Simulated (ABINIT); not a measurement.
Set up this calculation in ABINIT 10.8.3 (patched build), as the native input.

| Property | Result |
| --- | --- |
| Task | equation of state |
| Functional | LDA |
| Potentials or basis | JTH PAW LDA v2.0 |
| Cutoff | 463 eV |
| k mesh | 8 × 8 × 8 |
| Occupations | fermi-dirac, width 0.05 eV |
| Spin | no spin polarisation |
| Fine-grid cutoff | 925.187 eV |

CdSe:

```
Cd Se
1.0
     0.00000    3.07027    3.07027
     3.07027    0.00000    3.07027
     3.07027    3.07027    0.00000
Cd Se
1 1
Direct
  0.00000 0.00000 0.00000
  0.25000 0.25000 0.25000
```

Measurements of this composition are mostly on another form, of space group No. 186.

The input as run:

run.abi

```
ndtset 7
getwfk -1
scalecart1 3*0.9795861087
scalecart2 3*0.9864848297
scalecart3 3*0.9932883884
scalecart4 3*1.0000000000
scalecart5 3*1.0066227096
scalecart6 3*1.0131594038
scalecart7 3*1.0196128224

pp_dirpath "./"
pseudos "Cd.LDA_PW-JTH.xml, Se.LDA_PW-JTH.xml"

acell 3*1.0 Angstrom
rprim
     0.0000000000     3.0702711986     3.0702711986
     3.0702711986     0.0000000000     3.0702711986
     3.0702711986     3.0702711986     0.0000000000
ntypat 2
znucl 48 34
natom 2
typat 1 2
xred
     0.0000000000     0.0000000000     0.0000000000
     0.2500000000     0.2500000000     0.2500000000

ecut 462.593566 eV
pawecutdg 34.0

kptopt 1
ngkpt 8 8 8
nshiftk 1
shiftk 0.0 0.0 0.0

ixc 7

nband 13
occopt 3
tsmear 0.05 eV

nstep 100
tolvrs 1.0e-9

iomode 3
prtwf 1
prtden 0
prteig 0
prtebands 0
```

Potentials or basis: JTH PAW LDA v2.0.

Run with:

```bash
$ abinit run.abi > log 2>&1
```

It gave:

```json
{"Equilibrium volume": "27.14 Å³/atom (rough: see the caveat)", "Bulk modulus": "59 GPa (rough)"}
```

Caveat: the cutoff is too short for stress, so the log's stress isn't used; pressures at fixed basis lie under the slope of the energies; the minimum lies near or beyond the end of the volumes run.

Run time: 97 s on 1 thread of Arm Neoverse V2, with other jobs on the host, peak memory 0.13 GiB.
